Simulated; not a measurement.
# PtS2 (P-3m1): a series of runs, part 2 of 2

Earlier steps stand in the parts before.

### 5 Relaxation of cell and atoms, revPBE+D4

input.yaml

```yaml
crystal:
  lattice:
    - [3.5432, 0.0, 0.0]
    - [-1.7716, 3.0685012107, 0.0]
    - [0.0, 0.0, 5.0388]
  atoms:
    - { symbol: Pt, position: [0.0, 0.0, 0.0] }
    - { symbol: S, position: [0.6666666667, 0.3333333333, 0.773] }
    - { symbol: S, position: [0.3333333333, 0.6666666667, 0.227] }
hamiltonian:
  xc: revpbe
  pseudopotentials: { kind: paw }
  dispersion: d4
kpoints:
  mp_grid: { grid: [9, 9, 5] }
scf:
  occupations: { method: fermi_dirac, width: 0.05 }
output:
  forces: true
  stress: true
  eigenvalues: true
relax:
  f_tol: 0.01
  max_steps: 40
  cell: { stress_tol: 0.05 }
```

Potentials or basis: built-in PAW.

The run is started by

```sh
$ dft run input.yaml --threads 2 --pin off --max-ram 5632MiB --backend cpu --events-out ev --progress --plain --runs-dir out
```

Log:

```text
Warning: RAYON_NUM_THREADS=2 ignored (pool sized by the plan → 2); use --threads N
Engine: dft, aarch64-unknown-linux-gnu
Pseudopotentials: kind: paw
Pseudopotential: Pt, paw, valence charge 18, recommended cutoff 420 eV (normal), Pt.paw
Pseudopotential: S, paw, valence charge 6, recommended cutoff 420 eV (normal), S.paw
Functional definition: revPBE
  parameter kappa = 1.245
  parameter beta = 0.06672455060314922
  exchange = pbe_x(kappa = kappa, mu = beta*pi^2/3)
  correlation = pbe_c(beta = beta)
Crystal: 3 atoms, lattice volume = 54.783 Å³
Basis set: ecut = 420 eV, 1043 PW (Γ), exchange–correlation on 48×48×72 points (8 copies of the dense FFT grid, shifted against one another)
Bands: 19, of which v1, the nominal top of the filled ones, is band 15 counted from 1 (14 counted from 0)
Symmetry: 12 space group operations
Space group: P-3m1 (ITA 164), of the structure as read, at distance tolerance 3.8e-5 Å
k-points: 50 of 405
Non-local potential: Pt, projectors of the file, l = 0: 3, l = 1: 2, l = 2: 2, l = 3: 1
Non-local potential: S, projectors of the file, l = 0: 2, l = 1: 2, l = 2: 2
PAW form: soft (Blöchl's): semilocal exchange-correlation on the pseudo side does not see the compensation charge
PAW frozen core: Pt, regenerated for the run's functional, and the local potential with it (the file was generated under x = pbe(κ = 0.804, μ = 0.2195149727645171), c = pbe(β = 0.06672455060314922))
PAW frozen core: S, regenerated for the run's functional, and the local potential with it (the file was generated under x = pbe(κ = 0.804, μ = 0.2195149727645171), c = pbe(β = 0.06672455060314922))
PAW one-centre angular grid: Pt, 590 points (default); XC on 64 Gauss nodes
PAW one-centre angular grid: S, 110 points (default); XC on 64 Gauss nodes
Initial density: superposition of atomic densities (neutral atoms: chi_scale 0, normalization atom), corrected by the library's trained network
Initial wavefunctions: pseudopotential atomic-orbital guess
Functional: x = revpbe(κ = 1.245, μ = 0.2195149727645171), c = pbe(β = 0.06672455060314922)
SCF iter   1: F=—  HF=-14345.151527 eV  |F-HF|=—  |Δ(HF+E_count)|=         —  Δρ=3.75e-3  dr2=8.96e-3  ethr=1.77e-3  ⟨swp⟩=5.7  Hψ=4907  notcnv=0
preconditioner: auto → Resta (q_TF=auto, 2.468 Å⁻¹)  ε∞=6.5  [insulator: Δε(μ)=1.049 eV  Ē_g=10.010 eV  σ=0.050 eV  W_gap=1.00  n_scr=20 (ndim 8)  ℏωp=23.5 eV  f_vac=0.021  D(μ)=0.00/eV (n_scr^D=0)  ε∞_Penn≈6.5]
SCF iter   2: F=—  HF=-14345.151785 eV  |F-HF|=—  |Δ(HF+E_count)|=   2.58e-4  Δρ=2.19e-3  dr2=3.17e-3  ethr=2.99e-5  ⟨swp⟩=2.0  Hψ=1658  notcnv=0
SCF iter   3: F=—  HF=-14345.152153 eV  |F-HF|=—  |Δ(HF+E_count)|=   3.68e-4  Δρ=7.77e-4  dr2=5.30e-4  ethr=1.06e-5  ⟨swp⟩=2.0  Hψ=1545  notcnv=0
SCF iter   4: F=—  HF=-14345.152124 eV  |F-HF|=—  |Δ(HF+E_count)|=   2.81e-5  Δρ=3.07e-4  dr2=4.93e-5  ethr=1.77e-6  ⟨swp⟩=2.5  Hψ=1355  notcnv=0
SCF iter   5: F=—  HF=-14345.152202 eV  |F-HF|=—  |Δ(HF+E_count)|=   7.72e-5  Δρ=9.32e-5  dr2=1.08e-5  ethr=1.64e-7  ⟨swp⟩=2.0  Hψ=1500  notcnv=0
SCF iter   6: F=—  HF=-14345.152204 eV  |F-HF|=—  |Δ(HF+E_count)|=   2.81e-6  Δρ=3.98e-5  dr2=1.11e-6  ethr=3.61e-8  ⟨swp⟩=2.0  Hψ=1391  notcnv=0
SCF iter   7: F=-14345.152206 eV  HF=-14345.152206 eV  |F-HF|=9.89e-8  |Δ(HF+E_count)|=   1.90e-6  Δρ=7.43e-6  dr2=3.80e-8  ethr=3.33e-10  ⟨swp⟩=4.3  Hψ=4770  notcnv=0
SCF 1 converged in 7 iterations: F = -14345.152206 eV  dr2 = 3.80e-8
relax step   1: F+E_penalty+E_count = -14345.15220647 eV  Δ(F+E_penalty+E_count) = +0.000e0 eV  max|allowed force component| = 1.381e0 eV/Å  Δτ_max = 0.0000 Å  P = +6.306 GPa  Ω = 54.783 Å³  (7 SCF iters, dr2 threshold 1.00e-7 eV, accepted)
Crystal: 3 atoms, lattice volume = 51.162 Å³
[... 69 lines left out ...]
Initial wavefunctions: pseudopotential atomic-orbital guess (no wavefunctions were taken with the density)
iter 1 solved again at ethr=9.77e-8 eV; its pass at ethr=3.10e-3 eV (dr2=2.93e-5 eV) is discarded
SCF iter   1: F=—  HF=-14345.364251 eV  |F-HF|=—  |Δ(HF+E_count)|=         —  Δρ=2.15e-4  dr2=3.28e-6  ethr=9.77e-8  ⟨swp⟩=3.0  Hψ=7328  notcnv=0
preconditioner: auto → Resta (q_TF=auto, 2.509 Å⁻¹)  ε∞=7.4  [insulator: Δε(μ)=0.246 eV  Ē_g=9.790 eV  σ=0.050 eV  W_gap=0.84  n_scr=20 (ndim 8)  ℏωp=24.7 eV  f_vac=0.000  D(μ)=0.17/eV (n_scr^D=0)  ε∞_Penn≈7.4]
SCF iter   2: F=—  HF=-14345.364260 eV  |F-HF|=—  |Δ(HF+E_count)|=   9.20e-6  Δρ=1.08e-4  dr2=7.56e-7  ethr=1.09e-8  ⟨swp⟩=2.0  Hψ=1668  notcnv=0
SCF iter   3: F=—  HF=-14345.364262 eV  |F-HF|=—  |Δ(HF+E_count)|=   1.44e-6  Δρ=8.54e-6  dr2=7.21e-9  ethr=2.52e-9  ⟨swp⟩=2.0  Hψ=1658  notcnv=0
SCF iter   4: F=—  HF=-14345.364262 eV  |F-HF|=—  |Δ(HF+E_count)|=   1.53e-8  Δρ=1.04e-6  dr2=2.45e-10  ethr=2.40e-11  ⟨swp⟩=2.6  Hψ=1643  notcnv=0
iter 5 did not close the SCF: its close was put off for the readings that it lacked (scf_convergence_deferred on its scf_iter line)
SCF iter   5: F=-14345.364262 eV  HF=-14345.364262 eV  |F-HF|=3.64e-12  |Δ(HF+E_count)|=  1.36e-10  Δρ=1.42e-7  dr2=1.34e-11  ethr=1.00e-12  ⟨swp⟩=2.6  Hψ=1539  notcnv=0
SCF iter   6: F=-14345.364262 eV  HF=-14345.364262 eV  |F-HF|=0.00e0  |Δ(HF+E_count)|=  5.46e-12  Δρ=3.19e-8  dr2=6.58e-13  ethr=1.00e-12  ⟨swp⟩=4.0  Hψ=4054  notcnv=0
SCF 7 converged in 6 iterations: F = -14345.364262 eV  dr2 = 6.58e-13
relax step   7: F+E_penalty+E_count = -14345.36426195 eV  Δ(F+E_penalty+E_count) = +9.331e-4 eV  max|allowed force component| = 2.204e-3 eV/Å  Δτ_max = 0.0000 Å  P = +0.016 GPa  Ω = 49.657 Å³  stress off target by 2.96e-2 GPa  SCF on the basis re-selected at this cell (its energy is not comparable with the rows above)  (6 SCF iters)
basis re-selected at this cell: Δ(F+E_penalty+E_count) = +9.331e-4 eV, ΔP = -0.003 GPa vs the last step (what re-selecting the basis moved, of the pressure what is left beyond the Pulay correction that the steps carried, after the strain that the cell walked since its last selection, with what the two solves' SCF thresholds leave and, on support functions, any second-order correction that the steps lacked; it is no measure of the basis error at this ecutwfc). The dense FFT grid was sized anew with the basis: this SCF ran on 24×24×30 points, the steps before it on 24×24×36, so part of this shift can come from that change (see relax.cell in the input reference). This SCF's stress stands 2.96e-2 GPa from its target on what of the cell is left free (relax.cell.stress_tol is 5.00e-2 GPa) and its largest allowed force component is 2.20e-3 eV/Å (relax.f_tol is 1.00e-2 eV/Å): within both
SCF converged after 6 iterations
Free energy (F): -14345.364262 eV
Harris-Foulkes:  -14345.364262 eV  (|F-HF|=0.00e0)
Internal energy: -14345.362481 eV  (E = F + TS)
E sigma→0 (E₀):  -14345.363371 eV
Entropy (-TS):   -0.001781 eV (-0.594 meV/atom)
Fermi energy:    13.284579 eV
--- Per-component energies (eV) ---
  E_band       = -263.563161
  E_kinetic    = 852.269525
  E_local      = -2653.297098  (includes V_loc(G=0)·N_el)
  E_nonlocal   = 254.378569
  E_hartree    = 1029.431612
  E_xc         = -457.389204
  E_vxc        = -479.041827  (∫ρ·V_xc dr)
  E_paw        = -10668.268467  (= ΣΔE_a)
  E_vpaw       = -296.735736  (= ΣTr[D̂ρ^β])
  E_aug_tail   = 0.000193  (compensation charges beyond the density's cutoff)
  E_ewald      = -2699.697456
  E_disp       = -2.708113  (pairwise vdW)
  E_core_change = -0.082042  (= ΣΔE_core)
  E_smearing   = -0.001781  (= −TS)
  E_closure    = 0.000000  (closes the sum)
  Σ components = -14345.364262   (vs F -14345.364262, Δ=0.00e0)
--- Forces (eV/Å), atoms counted from 1 ---
  atom   1  Pt    -0.00000000     0.00000000     0.00000000
  atom   2  S      0.00000000    -0.00000000    -0.00220357
  atom   3  S     -0.00000000     0.00000000     0.00220357
  max |Σ_I F_I| component: 4.63e-18 eV/Å
--- Stress (GPa, compression-positive) ---
        0.029575       0.000000      -0.000000
        0.000000       0.029575       0.000000
        0.000000       0.000000      -0.009857
  P = ⅓ Tr σ = 0.0164 GPa (0.164 kbar)
--- Band table (eV; the first three rows and the last of 50) ---
  k-point 0: bands = ["-86.5688", "-40.8236", "-40.8236", "-40.7127", "-2.9397", "0.8855", "5.4520", "6.1199", "6.1199", "9.0292", "9.0292", "10.7868", "11.6874", "11.6874", "13.5716", "14.2180", "14.2180", "16.6534", "18.5033"]
  k-point 1: bands = ["-86.5688", "-40.8235", "-40.8235", "-40.7128", "-2.7156", "0.2692", "6.1551", "6.1551", "6.1913", "8.9934", "8.9934", "10.6863", "11.3983", "11.3983", "12.8189", "14.7057", "14.7057", "17.1905", "19.2430"]
  k-point 2: bands = ["-86.5688", "-40.8235", "-40.8235", "-40.7130", "-2.1123", "-0.8169", "6.2137", "6.2137", "7.5363", "8.9461", "8.9461", "10.1600", "11.0114", "11.0114", "11.8825", "15.5219", "15.5219", "18.4392", "20.0493"]
  k-point 49: bands = ["-86.5684", "-40.8378", "-40.8378", "-40.7101", "-0.4856", "-0.4856", "6.1360", "6.1360", "6.6596", "8.5620", "8.5671", "8.5671", "9.5077", "10.7113", "10.7113", "15.3501", "15.3501", "19.9069", "20.7734"]
--- Relaxed structure (6 steps of the walk, 6 accepted, 1 SCFs on fresh bases) ---
  F+E_penalty+E_count = -14345.36426195 eV   max|allowed force component| = 2.204e-3 eV/Å   (the final SCF, on the basis selected at the relaxed cell)
  cell:  # Å, volume = 49.6571 Å³
    - [3.574280248224479, 9.60135636556047e-34, 2.635536342185687e-17]
    - [-1.7871401241122395, 3.095417495207348, -1.317768171092847e-17]
    - [3.748007597928847e-17, -5.314730481358248e-32, 4.488214876333505]
  atoms:
    - { symbol: Pt, position: [4.550608521854122e-34, 1.721665552925266e-35, 0.0] }
    - { symbol: S, position: [0.6666666666666665, 0.33333333333333326, 0.7314766114990777] }
    - { symbol: S, position: [0.33333333333333326, 0.6666666666666665, 0.26852338850092206] }
```

Wall time 13 s (2 threads of Arm Neoverse V1, shared host); peak memory 0.36 GiB.

What came out:

| Item | Value |
| --- | --- |
| Free energy | -14345.3643 eV |
| Relaxed volume | 16.55 Å³/atom |
| Relaxed cell | a = 3.574 Å, b = 3.574 Å, c = 4.488 Å, α = 90.00°, β = 90.00°, γ = 120.00° |
| Space group after relaxing (to 0.05 Å) | P-3m1 (No. 164) |
| Energy gained by relaxing | 70.7 meV/atom |
| Ionic steps | 7 |
| Pressure after relaxing | 0.0 GPa |
| Band gap on the k mesh | none (metal or under the smearing width) |

Forces on the atoms (eV/Å):
```
Pt   0.000  0.000  0.000
S    0.000  0.000 -0.002
S    0.000  0.000  0.002
```

Step by step:
```
step  energy change (eV)  largest force (eV/Å)  volume (Å³)
   1              0.0000                1.3814        54.78
   2             -0.1658                0.2261        51.16
   3             -0.2032                0.0883        50.92
   4             -0.2115                0.0479        49.28
   5             -0.2129                0.0085        49.79
   6             -0.2130                0.0024        49.66
   7             -0.2121                0.0022        49.66
```

Final structure:
```
Pt S
1.0
     3.57428    0.00000    0.00000
    -1.78714    3.09542    0.00000
     0.00000    0.00000    4.48821
Pt S
1 2
Direct
  0.00000 0.00000 0.00000
  0.66667 0.33333 0.73148
  0.33333 0.66667 0.26852
```

Levels at points of the mesh, in eV from the Fermi level:
```csv
k point,band 12,band 13,band 14,band 15,band 16,band 17,band 18,band 19
"(0.00, 0.00, 0.00)",-2.50,-1.60,-1.60,0.29,0.93,0.93,3.37,5.22
```

Caveat: the plane-wave basis is chosen anew once the cell has moved, so the energies of steps on either side of that aren't comparable; pairwise dispersion overbinds metals, which lowers pressure and volume; the PAW data sets come from PBE, with cores solved anew for the run's functional, which leaves a small shift of forces and pressure.

### 6 Single point, PBEsol

Changes to input.yaml since step 5:

```diff
@@ -10,5 +10,4 @@
 hamiltonian:
-  xc: revpbe
+  xc: pbesol
   pseudopotentials: { kind: paw }
-  dispersion: d4
 kpoints:
@@ -16,3 +15,3 @@
 scf:
-  occupations: { method: fermi_dirac, width: 0.05 }
+  occupations: { method: gaussian, width: 0.02 }
 output:
@@ -21,5 +20 @@
   eigenvalues: true
-relax:
-  f_tol: 0.01
-  max_steps: 40
-  cell: { stress_tol: 0.05 }
```

Potentials or basis: built-in PAW.

The run is started by

```sh
$ dft run input.yaml --threads 2 --pin off --max-ram 5632MiB --backend cpu --events-out ev --progress --plain --runs-dir out
```

Run time: 1.8 s. Hardware: 2 threads of Arm Neoverse V1, shared host; peak memory 0.34 GiB.

The run converged. Its results:

| Quantity | Value |
| --- | --- |
| Free energy | -14154.8103 eV |
| Pressure | 6.4 GPa |
| Largest force | 0.952 eV/Å |
| Band gap on the k mesh | 0.95 eV, indirect (least direct gap 0.99 eV) |

Forces on the atoms (eV/Å):
```
Pt   0.000  0.000  0.000
S    0.000  0.000 -0.952
S    0.000  0.000  0.952
```

Stress tensor (GPa, compression positive):
```
6.66 0.00 0.00
0.00 6.66 0.00
0.00 0.00 5.85
```

Levels at points of the mesh, in eV from the valence-band top:
| k point | band 13 | band 14 | band 15 | band 16 | band 17 | band 18 |
| --- | --- | --- | --- | --- | --- | --- |
| (0.00, 0.00, 0.00) | -1.16 | -1.16 | -0.15 | 2.43 | 2.43 | 4.62 |

Caveat: odd divisions of the mesh miss points on the zone boundary, where band edges often lie, so the gap on the mesh can be too wide; spin-orbit coupling is left out, which moves the levels of the heavy elements; the PAW data sets come from PBE, with cores solved anew for the run's functional, which leaves a small shift of forces and pressure. A k mesh can miss the band edges.

### 7 Summary

| task | level | cell | smearing | gap on the mesh (eV) | pressure (GPa) | relaxed volume (Å³/atom) |
| --- | --- | --- | --- | --- | --- | --- |
| relaxation of cell and atoms | RPBE+D3(BJ) | relaxed | fermi-dirac 0.05 eV | none | 0.0 | 14.15 |
| relaxation of cell and atoms | RPBE+D4 | relaxed | fermi-dirac 0.05 eV | none | 0.0 | 16.34 |
| relaxation of cell and atoms | revPBE+D3(BJ) | relaxed | fermi-dirac 0.05 eV | none | 0.0 | 16.42 |
| relaxation of cell and atoms | revPBE+D4 | relaxed | fermi-dirac 0.05 eV | none | 0.0 | 16.55 |
| single point | PBEsol | as given | gaussian 0.02 eV | 0.95 | 6.4 | - |

Alike in all rows: potentials or basis built-in PAW; no spin polarisation; k mesh 9 × 9 × 5; cutoff (eV) 420.

Caveats: the PAW data sets come from PBE, with cores solved anew for the run's functional, which leaves a small shift of forces and pressure; the plane-wave basis is chosen anew once the cell has moved, so the energies of steps on either side of that aren't comparable (some runs); pairwise dispersion overbinds metals, which lowers pressure and volume (some runs); the volume moved by over 15 % (some runs); the volume moved by -23 % from the deposited cell, more than functionals usually miss (some runs); the volume moved by -11 % from the deposited cell, more than functionals usually miss (some runs); the volume moved by -10 % from the deposited cell, more than functionals usually miss (some runs).

Absolute energies hang on the potentials; compare differences alone.
